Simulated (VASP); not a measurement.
# AgBr (Fm-3m) in VASP: a series of runs, part 2 of 2

VASP 6.6.1.

## Step 3: Optical spectrum, BEEF-vdW (volume scaled by 0.96)

Input file INCAR:

```
SYSTEM = AgBr
PREC = Accurate
ENCUT = 520
EDIFF = 1E-6
ISMEAR = -1
SIGMA = 0.1
LREAL = .False.
LASPH = .True.
NELM = 100
ALGO = Normal
ISIF = 2
LWAVE = .False.
LCHARG = .False.
GGA = BF
LUSE_VDW = .True.
ZAB_VDW = -1.8867
LOPTICS = .True.
NBANDS = 60
NEDOS = 1000
CSHIFT = 0.05
IMIX = 1
AMIX = 0.2
```

Input file AgBr.cif:

```cif
data_AgBr
_cell_length_a 5.66271887
_cell_length_b 5.66271887
_cell_length_c 5.66271887
_cell_angle_alpha 90.00000000
_cell_angle_beta 90.00000000
_cell_angle_gamma 90.00000000
_space_group_name_H-M_alt 'Fm-3m'
_space_group_name_Hall '-F 4 2 3'
_space_group_IT_number 225
loop_
_space_group_symop_operation_xyz
'x,y,z'
'-x,-y,-z'
'-y,x,z'
'y,-x,-z'
'-x,-y,z'
'x,y,-z'
'y,-x,z'
'-y,x,-z'
'x,-y,-z'
'-x,y,z'
'-y,-x,-z'
'y,x,z'
'-x,y,-z'
'x,-y,z'
'y,x,-z'
'-y,-x,z'
'z,x,y'
'-z,-x,-y'
'z,-y,x'
'-z,y,-x'
'z,-x,-y'
'-z,x,y'
'z,y,-x'
'-z,-y,x'
'-z,x,-y'
'z,-x,y'
'-z,-y,-x'
'z,y,x'
'-z,-x,y'
'z,x,-y'
'-z,y,x'
'z,-y,-x'
'y,z,x'
'-y,-z,-x'
'x,z,-y'
'-x,-z,y'
'-y,z,-x'
'y,-z,x'
'-x,z,y'
'x,-z,-y'
'-y,-z,x'
'y,z,-x'
'-x,-z,-y'
'x,z,y'
'y,-z,-x'
'-y,z,x'
'x,-z,y'
'-x,z,-y'
'x,y+1/2,z+1/2'
'-x,-y+1/2,-z+1/2'
'-y,x+1/2,z+1/2'
[... 62 lines left out ...]
'-z+1/2,-x,-y+1/2'
'z+1/2,-y,x+1/2'
'-z+1/2,y,-x+1/2'
'z+1/2,-x,-y+1/2'
'-z+1/2,x,y+1/2'
'z+1/2,y,-x+1/2'
'-z+1/2,-y,x+1/2'
'-z+1/2,x,-y+1/2'
'z+1/2,-x,y+1/2'
'-z+1/2,-y,-x+1/2'
'z+1/2,y,x+1/2'
'-z+1/2,-x,y+1/2'
'z+1/2,x,-y+1/2'
'-z+1/2,y,x+1/2'
'z+1/2,-y,-x+1/2'
'y+1/2,z,x+1/2'
'-y+1/2,-z,-x+1/2'
'x+1/2,z,-y+1/2'
'-x+1/2,-z,y+1/2'
'-y+1/2,z,-x+1/2'
'y+1/2,-z,x+1/2'
'-x+1/2,z,y+1/2'
'x+1/2,-z,-y+1/2'
'-y+1/2,-z,x+1/2'
'y+1/2,z,-x+1/2'
'-x+1/2,-z,-y+1/2'
'x+1/2,z,y+1/2'
'y+1/2,-z,-x+1/2'
'-y+1/2,z,x+1/2'
'x+1/2,-z,y+1/2'
'-x+1/2,z,-y+1/2'
'x+1/2,y+1/2,z'
'-x+1/2,-y+1/2,-z'
'-y+1/2,x+1/2,z'
'y+1/2,-x+1/2,-z'
'-x+1/2,-y+1/2,z'
'x+1/2,y+1/2,-z'
'y+1/2,-x+1/2,z'
'-y+1/2,x+1/2,-z'
'x+1/2,-y+1/2,-z'
'-x+1/2,y+1/2,z'
'-y+1/2,-x+1/2,-z'
'y+1/2,x+1/2,z'
'-x+1/2,y+1/2,-z'
'x+1/2,-y+1/2,z'
'y+1/2,x+1/2,-z'
'-y+1/2,-x+1/2,z'
'z+1/2,x+1/2,y'
'-z+1/2,-x+1/2,-y'
'z+1/2,-y+1/2,x'
'-z+1/2,y+1/2,-x'
'z+1/2,-x+1/2,-y'
'-z+1/2,x+1/2,y'
'z+1/2,y+1/2,-x'
'-z+1/2,-y+1/2,x'
'-z+1/2,x+1/2,-y'
'z+1/2,-x+1/2,y'
'-z+1/2,-y+1/2,-x'
'z+1/2,y+1/2,x'
'-z+1/2,-x+1/2,y'
'z+1/2,x+1/2,-y'
'-z+1/2,y+1/2,x'
'z+1/2,-y+1/2,-x'
'y+1/2,z+1/2,x'
'-y+1/2,-z+1/2,-x'
'x+1/2,z+1/2,-y'
'-x+1/2,-z+1/2,y'
'-y+1/2,z+1/2,-x'
'y+1/2,-z+1/2,x'
'-x+1/2,z+1/2,y'
'x+1/2,-z+1/2,-y'
'-y+1/2,-z+1/2,x'
'y+1/2,z+1/2,-x'
'-x+1/2,-z+1/2,-y'
'x+1/2,z+1/2,y'
'y+1/2,-z+1/2,-x'
'-y+1/2,z+1/2,x'
'x+1/2,-z+1/2,y'
'-x+1/2,z+1/2,-y'
loop_
_atom_site_label
_atom_site_type_symbol
_atom_site_symmetry_multiplicity
_atom_site_Wyckoff_symbol
_atom_site_fract_x
_atom_site_fract_y
_atom_site_fract_z
_atom_site_occupancy
Ag1 Ag 4 a 0.0000000000 0.0000000000 0.0000000000 1
Br1 Br 4 b 0.5000000000 0.0000000000 0.0000000000 1
```

Input file KPOINTS:

```
regular mesh
0
Monkhorst
  5 5 5
  0 0 0
```

Input file POSCAR:

```
Ag Br
 1.0000000000000000
     5.6627188700000000    0.0000000000000000    0.0000000000000000
     0.0000000000000000    5.6627188700000000    0.0000000000000000
     0.0000000000000000    0.0000000000000000    5.6627188700000000
 Ag  Br 
   4   4
Cartesian
  0.0000000000000000  0.0000000000000000  0.0000000000000000
  0.0000000000000000  2.8313594350000000  2.8313594350000000
  2.8313594350000000  0.0000000000000000  2.8313594350000000
  2.8313594350000000  2.8313594350000000  0.0000000000000000
  2.8313594350000000  0.0000000000000000  0.0000000000000000
  0.0000000000000000  2.8313594350000000  0.0000000000000000
  0.0000000000000000  0.0000000000000000  2.8313594350000000
  2.8313594350000000  2.8313594350000000  2.8313594350000000
```

Potentials or basis: VASP PAW PBE potentials, release 64 (Ag, Br).

Command:

```bash
$ ase convert -i cif -o vasp AgBr.cif POSCAR
$ cat potpaw_PBE.64/Ag/POTCAR potpaw_PBE.64/Br/POTCAR > POTCAR
$ mpirun -np 1 vasp_std > vasp.out
```

OUTCAR:

```text
SYSTEM = AgBr
   PREC = Accurate
   ENCUT = 520
   EDIFF = 1E-6
   ISMEAR = -1
   LREAL = .False.
   LASPH = .True.
   NELM = 100
   ISIF = 2
   GGA = BF
   IMIX = 1
   AMIX = 0.2

 ion  position               nearest neighbor table
   1  0.000  0.000  0.000-   5 2.83   6 2.83   7 2.83   7 2.83   6 2.83   5 2.83
   2  0.000  0.500  0.500-   6 2.83   7 2.83   8 2.83   6 2.83   7 2.83   8 2.83
   3  0.500  0.000  0.500-   5 2.83   7 2.83   8 2.83   5 2.83   8 2.83   7 2.83
   4  0.500  0.500  0.000-   5 2.83   6 2.83   8 2.83   8 2.83   5 2.83   6 2.83
   5  0.500  0.000  0.000-   1 2.83   3 2.83   4 2.83   3 2.83   4 2.83   1 2.83
   6  0.000  0.500  0.000-   1 2.83   2 2.83   4 2.83   2 2.83   1 2.83   4 2.83
   7  0.000  0.000  0.500-   1 2.83   2 2.83   3 2.83   1 2.83   2 2.83   3 2.83
[... 763 lines left out ...]
     1.41953     0.02957     0.02957     0.02957    -0.00000     0.00000    -0.00000
     1.77441     0.04325     0.04325     0.04325    -0.00000     0.00000    -0.00000
[... 92 lines left out ...]
    34.77845     0.00070     0.00070     0.00070    -0.00000     0.00000     0.00000
    35.13334     0.00068     0.00068     0.00068    -0.00000     0.00000     0.00000

  frequency dependent      REAL DIELECTRIC FUNCTION (independent particle, no local field effects) density-density
     E(ev)        X           Y           Z          XY          YZ          ZX
  --------------------------------------------------------------------------------------------------------------
     0.00000     5.71701     5.71701     5.71701    -0.00000     0.00000    -0.00000
     0.35488     5.70891     5.70891     5.70891    -0.00000     0.00000    -0.00000
     0.70976     5.77579     5.77579     5.77579    -0.00000     0.00000    -0.00000
     1.06465     5.89038     5.89038     5.89038    -0.00000     0.00000    -0.00000
     1.41953     6.06443     6.06443     6.06443    -0.00000     0.00000    -0.00000
     1.77441     6.31907     6.31907     6.31907    -0.00000     0.00000    -0.00000
[... 92 lines left out ...]
    34.77845     0.77877     0.77877     0.77877     0.00000    -0.00000    -0.00000
    35.13334     0.78366     0.78366     0.78366     0.00000    -0.00000    -0.00000

  frequency dependent IMAGINARY DIELECTRIC FUNCTION (independent particle, no local field effects) current-current
     E(ev)      X         Y         Z        XY        YZ        ZX
  --------------------------------------------------------------------------------------------------------------
     0.00000    13.34326    13.34326    13.34326    -0.00000    -0.00000    -0.00000
     0.35488     1.34286     1.34286     1.34286    -0.00000    -0.00000    -0.00000
     0.70976     0.69016     0.69016     0.69016    -0.00000    -0.00000    -0.00000
     1.06465     0.48266     0.48266     0.48266    -0.00000    -0.00000    -0.00000
     1.41953     0.38927     0.38927     0.38927    -0.00000    -0.00000    -0.00000
     1.77441     0.34622     0.34622     0.34622    -0.00000    -0.00000    -0.00000
[... 92 lines left out ...]
    34.77845     0.00007     0.00007     0.00007    -0.00000    -0.00000    -0.00000
    35.13334     0.00006     0.00006     0.00006    -0.00000    -0.00000    -0.00000

  frequency dependent      REAL DIELECTRIC FUNCTION (independent particle, no local field effects) current-current
     E(ev)        X           Y           Z          XY          YZ          ZX
  --------------------------------------------------------------------------------------------------------------
     0.00000     5.71150     5.71150     5.71150    -0.00000    -0.00000    -0.00000
     0.35488     5.73759     5.73759     5.73759    -0.00000    -0.00000    -0.00000
     0.70976     5.80440     5.80440     5.80440    -0.00000    -0.00000    -0.00000
     1.06465     5.91969     5.91969     5.91969    -0.00000    -0.00000    -0.00000
     1.41953     6.09634     6.09634     6.09634    -0.00000    -0.00000    -0.00000
     1.77441     6.35579     6.35579     6.35579    -0.00000    -0.00000    -0.00000
[... 92 lines left out ...]
    34.77845     0.77866     0.77866     0.77866     0.00000     0.00000     0.00000
    35.13334     0.78355     0.78355     0.78355     0.00000     0.00000     0.00000
```

OSZICAR:

```text
N       E                     dE             d eps       ncg     rms          rms(c)
DAV:   1     0.512136766220E+03    0.51214E+03   -0.33434E+04  1200   0.110E+03
DAV:   2     0.287578212866E+02   -0.48338E+03   -0.45489E+03  1332   0.263E+02
[... 29 lines left out ...]
DAV:  32    -0.238960885824E+00   -0.37454E-05   -0.63961E-07   892   0.421E-03    0.292E-02
DAV:  33    -0.238963703840E+00   -0.28180E-05   -0.46700E-07   768   0.362E-03    0.232E-02
DAV:  34    -0.238965831754E+00   -0.21279E-05   -0.37020E-07   708   0.323E-03    0.185E-02
DAV:  35    -0.238967442633E+00   -0.16109E-05   -0.26032E-07   640   0.272E-03    0.147E-02
DAV:  36    -0.238968664595E+00   -0.12220E-05   -0.20317E-07   632   0.236E-03    0.117E-02
DAV:  37    -0.238969593936E+00   -0.92934E-06   -0.14692E-07   612   0.201E-03
   1 F= -.23896959E+00 E0= -.23855275E+00  d E =-.833688E-03
 imaginary and real dielectric function
```

What came out:

| Quantity | Value |
| --- | --- |
| Free energy | -0.2390 eV |
| Pressure | 6.8 GPa |

Dielectric function (mean over the directions given):
```tsv
energy (eV)	real part	imaginary part
0.28	5.70	0.02
1.28	5.99	0.03
2.34	7.03	0.10
3.34	9.30	2.37
4.40	8.27	10.14
5.39	-1.17	4.84
6.46	0.67	3.55
7.52	2.15	4.52
8.52	0.47	4.38
9.58	1.02	3.64
10.58	-0.52	3.66
11.64	-1.16	2.96
12.63	-1.67	1.86
13.70	-0.83	0.94
14.76	-0.53	0.81
15.76	-0.43	0.88
16.82	-0.36	0.48
17.82	-0.38	0.36
18.88	-0.18	0.11
19.94	0.08	0.01
```

Caveat: spectra need much finer meshes, so this one isn't converged; independent-particle spectra lack excitons; the PAW data sets were made with another functional, which shifts forces and pressure a little.
